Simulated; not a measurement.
PbO (Litharge):

```
Pb O
1.0
     3.99000    0.00000    0.00000
     0.00000    3.99000    0.00000
     0.00000    0.00000    5.01000
Pb O
2 2
Cartesian
  1.9950 0.0000 3.8076
  0.0000 1.9950 1.2024
  1.9950 1.9950 0.0000
  0.0000 0.0000 0.0000
```

A run of the program on this cell left the log below. Logs are shortened: lines on timing, memory, paths and dates and some standing lists are left out, and cuts for length are marked.

```text
Warning: output.stress: scf.convergence.dr2_threshold = 1e-7 eV (the SCF's general default) is looser than the 4e-10 eV advised for a printed stress (1e-10 eV for each atom of the cell: 4). What an SCF threshold leaves in a stress goes as its square root, and in the free energy as the threshold itself, and one threshold admits the most on a small cell: of the crystals measured, under no hybrid functional and no lock of the moments, on runs that ended without the residual-converged pass, on stresses that held no estimate of that error, the worst erred by over 100 MPa in a component at 1e-7 eV an atom and by under 5 at 1e-10. Set scf.convergence.dr2_threshold to 4e-10 eV or tighter. The threshold is an SCF's pass mark: one that does not reach it within its budget of iterations ends unconverged, or closes short of it on a stop that the run arms, and scf.convergence.dr2_threshold's page says what that costs each kind of run
Warning: output.stress: scf.exx.energy_threshold = 1e-6 eV is looser than the 4e-8 eV advised for a stress under a hybrid functional (1e-8 eV for each atom of the cell: 4). Every SCF of the exchange loop can meet its threshold on dr2 while the loop round them stops early: no threshold on dr2 bounds what that leaves in the stress. Set scf.exx.energy_threshold to 4e-8 eV or tighter. The threshold is the loop's pass mark: a loop that does not reach it within its budget of cycles ends unconverged, and scf.exx.energy_threshold's page has the law
Warning: RAYON_NUM_THREADS=2 ignored (pool sized by the plan → 2); use --threads N
Engine: dft, x86_64-unknown-linux-gnu
Pseudopotentials: kind: paw
Pseudopotential: Pb, paw, valence charge 14, recommended cutoff 420 eV (normal), Pb.paw
Pseudopotential: O, paw, valence charge 6, recommended cutoff 420 eV (normal), O.paw
Functional definition: unnamed
  parameter a_1 = 0.2
  parameter omega_1 = 0.2/angstrom
  exchange = pbe_x + (-a_1)*pbe_x_sr(omega_1) + a_1*exact_x_sr(omega_1)
  correlation = pbe_c
Crystal: 4 atoms, lattice volume = 79.760 Å³
Basis set: ecut = 420 eV, 1569 PW (Γ), exchange–correlation on 54×54×72 points (8 copies of the dense FFT grid, shifted against one another)
Bands: 24, of which v1, the nominal top of the filled ones, is band 20 counted from 1 (19 counted from 0)
Symmetry: 16 space group operations
Space group: P4/nmm (ITA 129), of the structure as read, at distance tolerance 4.3e-5 Å
k-points: 12 of 48
Non-local potential: Pb, projectors of the file, l = 0: 2, l = 1: 2, l = 2: 2, l = 3: 2
Non-local potential: O, projectors of the file, l = 0: 2, l = 1: 2, l = 2: 1
PAW form: soft (Blöchl's): semilocal exchange-correlation on the pseudo side does not see the compensation charge
PAW frozen core: Pb, regenerated for the run's functional, and the local potential with it (the file was generated under x = pbe(κ = 0.804, μ = 0.2195149727645171), c = pbe(β = 0.06672455060314922))
[... 55 lines left out ...]
E sigma→0 (E₀):  -24952.252109 eV
Fermi energy:    8.879951 eV
--- Per-component energies (eV) ---
  E_band       = -159.658544
  E_kinetic    = 928.262155
  E_local      = -3096.973387  (includes V_loc(G=0)·N_el)
  E_nonlocal   = 796.492174
  E_hartree    = 1235.208951
  E_xc         = -492.222840
  E_vxc        = -378.341359  (∫ρ·V_xc dr)
  E_exx        = -81.464178  (= α·E_x^exact, valence–valence)
  E_paw        = -21151.682038  (= ΣΔE_a)
  E_vpaw       = -716.592551  (= ΣTr[D̂ρ^β])
  E_aug_tail   = 0.004797  (compensation charges beyond the density's cutoff)
  E_ewald      = -3090.369968
  E_core_change = 0.492225  (= ΣΔE_core)
  E_smearing   = -0.000000  (= −TS)
  E_closure    = 0.000000  (closes the sum)
  Σ components = -24952.252109   (vs F -24952.252109, Δ=0.00e0)
--- Forces (eV/Å), atoms counted from 1 ---
  atom   1  Pb     0.00000000     0.00000000     0.52717881
  atom   2  Pb     0.00000000     0.00000000    -0.52717881
  atom   3  O      0.00000000     0.00000000    -0.00000000
  atom   4  O      0.00000000     0.00000000     0.00000000
  max |Σ_I F_I| component: 5.55e-17 eV/Å
--- Stress (GPa, compression-positive) ---
        0.003013       0.000000       0.000000
        0.000000       0.003013       0.000000
        0.000000       0.000000      -0.357572
  P = ⅓ Tr σ = -0.1172 GPa (-1.172 kbar)
--- Band table (eV; the first three rows and the last of 12) ---
  k-point 0: bands = ["-11.8681", "-11.2724", "-9.2299", "-9.2299", "-9.1706", "-9.1530", "-9.0659", "-8.9993", "-8.9993", "-8.9878", "-8.9696", "-7.7212", "0.4671", "0.9325", "3.3487", "3.3487", "6.0006", "6.0895", "6.0895", "8.0559", "11.1805", "14.3731", "14.3731", "14.4478"]
  k-point 1: bands = ["-11.8494", "-11.2601", "-9.1977", "-9.1889", "-9.1889", "-9.1157", "-9.0474", "-9.0474", "-9.0447", "-9.0045", "-8.9910", "-7.7088", "-0.9334", "3.0730", "3.4681", "3.4681", "5.9666", "6.0726", "6.0726", "7.3029", "10.7878", "12.9518", "12.9518", "13.3658"]
  k-point 2: bands = ["-11.7392", "-11.3264", "-9.1995", "-9.1993", "-9.1367", "-9.1098", "-9.0825", "-9.0156", "-9.0063", "-8.9942", "-8.8389", "-7.8803", "0.2612", "0.9051", "3.6172", "3.7278", "5.2327", "5.6601", "5.8023", "7.7750", "12.2760", "12.3647", "14.4181", "14.7250"]
  k-point 11: bands = ["-11.4656", "-11.4656", "-9.1037", "-9.1037", "-9.0552", "-9.0552", "-9.0458", "-9.0458", "-9.0003", "-9.0003", "-8.2014", "-8.2014", "-0.5988", "-0.5988", "3.8666", "3.8666", "5.7590", "5.7590", "6.7418", "6.7418", "11.1737", "11.1737", "14.5657", "14.5657"]
```

Question: What input gives this log?

Answer: Single point with HSE06 form with a typed share of exact exchange, no spin polarisation. The files as run (others can give the same):

input.yaml
```yaml
crystal:
  lattice:
    - [3.99, 0.0, 0.0]
    - [0.0, 3.99, 0.0]
    - [0.0, 0.0, 5.01]
  atoms:
    - { symbol: Pb, position: [0.5, 0.0, 0.76] }
    - { symbol: Pb, position: [0.0, 0.5, 0.24] }
    - { symbol: O, position: [0.5, 0.5, 0.0] }
    - { symbol: O, position: [0.0, 0.0, 0.0] }
hamiltonian:
  xc: { exchange: pbe, correlation: pbe, exx: { coeff: 0.2, omega: 0.2 } }
  pseudopotentials: { kind: paw }
kpoints:
  mp_grid: { grid: [4, 4, 3] }
scf:
  occupations: { method: fermi_dirac, width: 0.05 }
output:
  forces: true
  stress: true
  eigenvalues: true
  write_density: true
  write_potential: true
  elf: true
  volumetric_format: npy
```

Potentials or basis: built-in PAW.
Command:
```sh
$ dft run input.yaml --threads 2 --pin off --max-ram 5632MiB --backend cpu --events-out ev --progress --plain --runs-dir out
```

Caveat: odd divisions of the mesh miss points on the zone boundary, where band edges often lie, so the gap on the mesh can be too wide; spin-orbit coupling is left out, which as a rule narrows the gap of such compounds by several tenths of an eV; the PAW data sets come from PBE, with cores solved anew for the run's functional, which leaves a small shift of forces and pressure; the thresholds are loose for stress.

Time and hardware: a run of the calculation behind this (4 atoms in its input) took 10 s of wall time on 2 threads of AMD EPYC 9R45 (Zen 5), with a peak memory of 1.1 GiB. The host was shared, so the time is rough. The program was a development build.
